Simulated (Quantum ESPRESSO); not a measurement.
# GaAs (P1) in Quantum ESPRESSO: convergence with k mesh

Aim: find how far k mesh must go before the results for GaAs settle, at PBE. This setting moves, with any that are tied to it; all else stays.

All numbers are computed with Quantum ESPRESSO 7.5; they aren't measurements. Logs are shortened: lines on timing, memory, paths and dates and some standing lists are left out, and cuts for length are marked.

## Step 1: The cell of the first run

The typed cell holds 2 atoms: a = 3.908 Å, b = 3.908 Å, c = 3.908 Å, α = 101.29°, β = 95.33°, γ = 135.34°.

The cell comes from a database or a generator and needn't be the stable form of this composition.

The cell isn't the ideal one: atoms moved at random, drawn with an rms of 0.15 Å.

## Step 2: With k mesh 1 × 1 × 1

pw.in

```
&CONTROL
  calculation = 'scf'
  prefix = 'pwscf'
  outdir = './tmp'
  pseudo_dir = './pseudo'
  tprnfor = .true.
  tstress = .true.
  disk_io = 'nowf'
/
&SYSTEM
  ibrav = 0
  nat = 2
  ntyp = 2
  ecutwfc = 88
  nbnd = 15
  occupations = 'smearing'
  smearing = 'mv'
  degauss = 0.00999582
/
&ELECTRONS
  conv_thr = 4d-10
  electron_maxstep = 120
  mixing_beta = 0.5
/
ATOMIC_SPECIES
As    74.9216 As_ONCV_PBE-1.2.upf
Ga    69.7230 Ga_ONCV_PBE-1.2.upf
CELL_PARAMETERS angstrom
  -2.4780500000    2.6317040000    1.4848330000
   2.4780500000   -2.6317040000    1.4848330000
   2.4780500000    2.6317040000   -1.4848330000
ATOMIC_POSITIONS crystal
As     0.9358600000    0.9574580000   -0.0004190000
Ga     0.5966770000    0.0964370000    0.4803210000
K_POINTS automatic
1 1 1 0 0 0
```

Potentials or basis: SG15 PBE 1.2.

Started as:

```bash
$ OMP_NUM_THREADS=1 pw.x -in pw.in > pw.out
```

Wall time 1.9 s (1 thread of Intel Xeon Platinum 8124M at 3.00GHz (Skylake/Cascade Lake), shared host); peak memory 0.06 GiB.

Results:

```yaml
Free_energy: -1956.6745 eV
Pressure: 25.3 GPa
Largest_force: 1.581 eV/Å
Band_gap_on_the_k_mesh: 5.78 eV, direct
```

## Step 3: With k mesh 2 × 2 × 2

pw.in: that of step 2 with these lines changed.

```diff
@@ -35,2 +35,2 @@
 K_POINTS automatic
-1 1 1 0 0 0
+2 2 2 0 0 0
```

Potentials or basis: SG15 PBE 1.2.

Started as:

```bash
$ OMP_NUM_THREADS=1 pw.x -in pw.in > pw.out
```

It took 9.3 s on 1 thread of Intel Xeon Platinum 8124M at 3.00GHz (Skylake/Cascade Lake), shared host; peak memory 0.06 GiB.

Results:

```yaml
Free_energy: -1958.9029 eV
Pressure: 4.7 GPa
Largest_force: 0.549 eV/Å
Band_gap_on_the_k_mesh: none (metal or under the smearing width)
```

## Step 4: With k mesh 3 × 3 × 3

pw.in: that of step 3 with these lines changed.

```diff
@@ -35,2 +35,2 @@
 K_POINTS automatic
-2 2 2 0 0 0
+3 3 3 0 0 0
```

Started as:

```bash
$ OMP_NUM_THREADS=1 pw.x -in pw.in > pw.out
```

Wall time 13 s (1 thread of Intel Xeon Platinum 8124M at 3.00GHz (Skylake/Cascade Lake), shared host); peak memory 0.07 GiB.

Results:

```
Free energy            : -1959.0821 eV
Pressure               : -1.0 GPa
Largest force          : 0.179 eV/Å
Band gap on the k mesh : none (metal or under the smearing width)
```

## Step 5: With k mesh 4 × 4 × 4

pw.in: that of step 4 with these lines changed.

```diff
@@ -35,2 +35,2 @@
 K_POINTS automatic
-3 3 3 0 0 0
+4 4 4 0 0 0
```

Started as:

```bash
$ OMP_NUM_THREADS=1 pw.x -in pw.in > pw.out
```

It took 34 s on 1 thread of Intel Xeon Platinum 8124M at 3.00GHz (Skylake/Cascade Lake), shared host; peak memory 0.09 GiB.

Results:

```
Free energy            : -1958.9776 eV
Pressure               : -1.1 GPa
Largest force          : 0.249 eV/Å
Band gap on the k mesh : none (metal or under the smearing width)
```

## Step 6: With k mesh 5 × 5 × 5

pw.in: that of step 5 with these lines changed.

```diff
@@ -35,2 +35,2 @@
 K_POINTS automatic
-4 4 4 0 0 0
+5 5 5 0 0 0
```

Potentials or basis: SG15 PBE 1.2.

Started as:

```bash
$ OMP_NUM_THREADS=1 pw.x -in pw.in > pw.out
```

Wall time 62 s (1 thread of Intel Xeon Platinum 8124M at 3.00GHz (Skylake/Cascade Lake), shared host); peak memory 0.11 GiB.

Results (log left out):

- Free energy: -1958.7543 eV
- Pressure: 0.3 GPa
- Largest force: 0.276 eV/Å
- Band gap on the k mesh: none (metal or under the smearing width)

## Step 7: With k mesh 6 × 6 × 6

pw.in: that of step 6 with these lines changed.

```diff
@@ -35,2 +35,2 @@
 K_POINTS automatic
-5 5 5 0 0 0
+6 6 6 0 0 0
```

Started as:

```bash
$ OMP_NUM_THREADS=1 pw.x -in pw.in > pw.out
```

Run time: 1.9 min. Hardware: 1 thread of Intel Xeon Platinum 8124M at 3.00GHz (Skylake/Cascade Lake), shared host; peak memory 0.15 GiB.

It converged, with:

- Free energy: -1958.8678 eV
- Pressure: 0.8 GPa
- Largest force: 0.365 eV/Å
- Band gap on the k mesh: none (metal or under the smearing width)

## Step 8: With k mesh 7 × 7 × 7

pw.in: that of step 7 with these lines changed.

```diff
@@ -35,2 +35,2 @@
 K_POINTS automatic
-6 6 6 0 0 0
+7 7 7 0 0 0
```

Started as:

```bash
$ OMP_NUM_THREADS=1 pw.x -in pw.in > pw.out
```

Wall time 2.9 min (1 thread of Intel Xeon Platinum 8124M at 3.00GHz (Skylake/Cascade Lake), shared host); peak memory 0.2 GiB.

The run converged. Its results:

| Quantity | Value |
| --- | --- |
| Free energy | -1958.9447 eV |
| Pressure | 0.4 GPa |
| Largest force | 0.348 eV/Å |
| Band gap on the k mesh | none (metal or under the smearing width) |

## Step 9: With k mesh 8 × 8 × 8

pw.in: that of step 8 with these lines changed.

```diff
@@ -35,2 +35,2 @@
 K_POINTS automatic
-7 7 7 0 0 0
+8 8 8 0 0 0
```

Potentials or basis: SG15 PBE 1.2.

Started as:

```bash
$ OMP_NUM_THREADS=1 pw.x -in pw.in > pw.out
```

It took 4.4 min on 1 thread of Intel Xeon Platinum 8124M at 3.00GHz (Skylake/Cascade Lake), shared host; peak memory 0.27 GiB.

It converged, with:

```yaml
Free_energy: -1958.9416 eV
Pressure: 0.2 GPa
Largest_force: 0.310 eV/Å
Band_gap_on_the_k_mesh: none (metal or under the smearing width)
```

## Step 10: With k mesh 10 × 10 × 10

pw.in: that of step 9 with these lines changed.

```diff
@@ -35,2 +35,2 @@
 K_POINTS automatic
-8 8 8 0 0 0
+10 10 10 0 0 0
```

Potentials or basis: SG15 PBE 1.2.

Started as:

```bash
$ OMP_NUM_THREADS=1 pw.x -in pw.in > pw.out
```

pw.out:

```text
This program is part of the open-source Quantum ESPRESSO suite
     for quantum simulation of materials; please cite
[... 6 lines left out ...]
     --------------------
     sticks:   dense  smooth     PW     G-vecs:    dense   smooth      PW
     Sum        1073    1073    355                29155    29155    5649

     Using Slab Decomposition

     bravais-lattice index     =            0
     lattice parameter (alat)  =       7.3848  a.u.
     unit-cell volume          =     261.3854 (a.u.)^3
     number of atoms/cell      =            2
     number of atomic types    =            2
     number of electrons       =        18.00
     number of Kohn-Sham states=           15
     kinetic-energy cutoff     =      88.0000  Ry
     charge density cutoff     =     352.0000  Ry
     scf convergence threshold =      4.0E-10
     mixing beta               =       0.5000
     number of iterations used =            8  plain     mixing
     Exchange-correlation= PBE
                           (   1   4   3   4   0   0   0)

     celldm(1)=   7.384775  celldm(2)=   0.000000  celldm(3)=   0.000000
     celldm(4)=   0.000000  celldm(5)=   0.000000  celldm(6)=   0.000000

     crystal axes: (cart. coord. in units of alat)
               a(1) = (  -0.634120   0.673440   0.379961 )
               a(2) = (   0.634120  -0.673440   0.379961 )
               a(3) = (   0.634120   0.673440  -0.379961 )

     reciprocal axes: (cart. coord. in units 2 pi/alat)
               b(1) = (  0.000000  0.742457  1.315924 )
               b(2) = (  0.788494  0.000000  1.315924 )
               b(3) = (  0.788494  0.742457  0.000000 )

     PseudoPot. # 1 for As read from file:
     As_ONCV_PBE-1.2.upf
     Pseudo is Norm-conserving, Zval =  5.0
     Generated using ONCVPSP code by D. R. Hamann
     Using radial grid of  602 points,  6 beta functions with:
                l(1) =   0
                l(2) =   0
                l(3) =   1
                l(4) =   1
                l(5) =   2
                l(6) =   2

     PseudoPot. # 2 for Ga read from file:
     Ga_ONCV_PBE-1.2.upf
     Pseudo is Norm-conserving, Zval = 13.0
     Generated using ONCVPSP code by D. R. Hamann
     Using radial grid of  602 points,  6 beta functions with:
                l(1) =   0
                l(2) =   0
                l(3) =   1
                l(4) =   1
                l(5) =   2
                l(6) =   2

     atomic species   valence    mass     pseudopotential
     As                5.00    74.92160     As( 1.00)
     Ga               13.00    69.72300     Ga( 1.00)

     No symmetry found

   Cartesian axes

     site n.     atom                  positions (alat units)
         1        As     tau(   1) = (   0.0134300  -0.0148271   0.7195465  )
         2        Ga     tau(   2) = (  -0.0126310   0.6603486   0.0808531  )

     number of k points=   504  Marzari-Vanderbilt smearing, width (Ry)=  0.0100

     Number of k-points >= 100: set verbosity='high' to print them.

     Dense  grid:    29155 G-vectors     FFT dimensions: (  45,  45,  45)

     Initial potential from superposition of free atoms

     starting charge      17.8922, renormalised to      18.0000
     Starting wfcs are random

     Self-consistent Calculation

     iteration #  1     ecut=    88.00 Ry     beta= 0.50
     Davidson diagonalization with overlap
     ethr =  1.00E-02,  avg # of iterations = 10.9

     Threshold (ethr) on eigenvalues was too large:
     Diagonalizing with lowered threshold

     Davidson diagonalization with overlap
     ethr =  3.07E-04,  avg # of iterations =  3.3

     total energy              =    -143.96282542 Ry
     estimated scf accuracy    <       0.04616161 Ry

     iteration #  2     ecut=    88.00 Ry     beta= 0.50
     Davidson diagonalization with overlap
     ethr =  2.56E-04,  avg # of iterations =  2.0

     total energy              =    -143.97508850 Ry
     estimated scf accuracy    <       0.00553449 Ry

     iteration #  3     ecut=    88.00 Ry     beta= 0.50
     Davidson diagonalization with overlap
     ethr =  3.07E-05,  avg # of iterations =  2.3

     total energy              =    -143.97587185 Ry
     estimated scf accuracy    <       0.00059192 Ry

     iteration #  4     ecut=    88.00 Ry     beta= 0.50
     Davidson diagonalization with overlap
     ethr =  3.29E-06,  avg # of iterations =  3.7

     total energy              =    -143.97589414 Ry
     estimated scf accuracy    <       0.00005887 Ry

     iteration #  5     ecut=    88.00 Ry     beta= 0.50
     Davidson diagonalization with overlap
     ethr =  3.27E-07,  avg # of iterations =  1.3

     total energy              =    -143.97589682 Ry
     estimated scf accuracy    <       0.00000102 Ry

     iteration #  6     ecut=    88.00 Ry     beta= 0.50
     Davidson diagonalization with overlap
     ethr =  5.66E-09,  avg # of iterations =  2.3

     total energy              =    -143.97589705 Ry
     estimated scf accuracy    <       0.00000011 Ry

     iteration #  7     ecut=    88.00 Ry     beta= 0.50
     Davidson diagonalization with overlap
     ethr =  5.89E-10,  avg # of iterations =  1.8

     total energy              =    -143.97589706 Ry
     estimated scf accuracy    <          5.7E-09 Ry

     iteration #  8     ecut=    88.00 Ry     beta= 0.50
     Davidson diagonalization with overlap
     ethr =  3.17E-11,  avg # of iterations =  2.1

     total energy              =    -143.97589707 Ry
     estimated scf accuracy    <          4.1E-10 Ry

     iteration #  9     ecut=    88.00 Ry     beta= 0.50
     Davidson diagonalization with overlap
     ethr =  2.29E-12,  avg # of iterations =  2.0

     End of self-consistent calculation

     Number of k-points >= 100: set verbosity='high' to print the bands.

     the Fermi energy is     9.4402 ev

!    total energy              =    -143.97589707 Ry
     estimated scf accuracy    <          2.9E-11 Ry
     smearing contrib. (-TS)   =      -0.00005493 Ry
     internal energy E=F+TS    =    -143.97584214 Ry

     The total energy is F=E-TS. E is the sum of the following terms:
     one-electron contribution =     -68.93035457 Ry
     hartree contribution      =      47.38257713 Ry
     xc contribution           =     -21.18453096 Ry
     ewald contribution        =    -101.24353374 Ry

     convergence has been achieved in   9 iterations

     Forces acting on atoms (cartesian axes, Ry/au):

     atom    1 type  1   force =    -0.01094202    0.00072135    0.00183732
     atom    2 type  2   force =     0.01094202   -0.00072135   -0.00183732

     Total force =     0.015724     Total SCF correction =     0.000004

     Computing stress (Cartesian axis) and pressure

          total   stress  (Ry/bohr**3)                   (kbar)     P=        2.59
   0.00012444  -0.00000031  -0.00007797           18.31       -0.05      -11.47
  -0.00000031  -0.00009300  -0.00000066           -0.05      -13.68       -0.10
  -0.00007797  -0.00000066   0.00002143          -11.47       -0.10        3.15

=------------------------------------------------------------------------------=
   JOB DONE.
=------------------------------------------------------------------------------=
```

Wall time 9.2 min (1 thread of Intel Xeon Platinum 8124M at 3.00GHz (Skylake/Cascade Lake), shared host); peak memory 0.48 GiB.

What came out:

```yaml
Free_energy: -1958.8919 eV
Pressure: 0.3 GPa
Largest_force: 0.286 eV/Å
Band_gap_on_the_k_mesh: none (metal or under the smearing width)
```

## Step 11: Summary

```tsv
k mesh	energy less the tightest run, at zero smearing (meV/atom)	pressure (GPa)	largest force (eV/Å)	gap on the mesh (eV)	SCF cycles	CPU time (s)	peak memory (GiB)
1 × 1 × 1	1108.69	25.27	1.581	5.779	9	1.9	0.06
2 × 2 × 2	-5.51	4.70	0.549	0.000	10	9.3	0.06
3 × 3 × 3	-95.11	-0.98	0.179	0.000	8	13	0.07
4 × 4 × 4	-42.86	-1.14	0.249	0.000	8	34	0.09
5 × 5 × 5	68.77	0.35	0.276	0.000	9	62	0.11
6 × 6 × 6	12.03	0.80	0.365	0.000	9	110	0.15
7 × 7 × 7	-26.43	0.38	0.348	0.000	9	170	0.2
8 × 8 × 8	-24.87	0.17	0.310	0.000	9	260	0.27
10 × 10 × 10	0.00	0.26	0.286	0.000	9	550	0.48
```

Against the tightest run, the pressure stays within 0.1 GPa from 8 × 8 × 8 on; the gap on the mesh stays within 0.01 eV from 2 × 2 × 2 on. Not settled before the last step: the energy (to 1 meV/atom), the largest force (to 0.005 eV/Å). Meshes of other sizes hit other points, so gaps and Fermi surfaces needn't settle smoothly. The tightest run that finished is the yardstick and may itself not be fully converged.
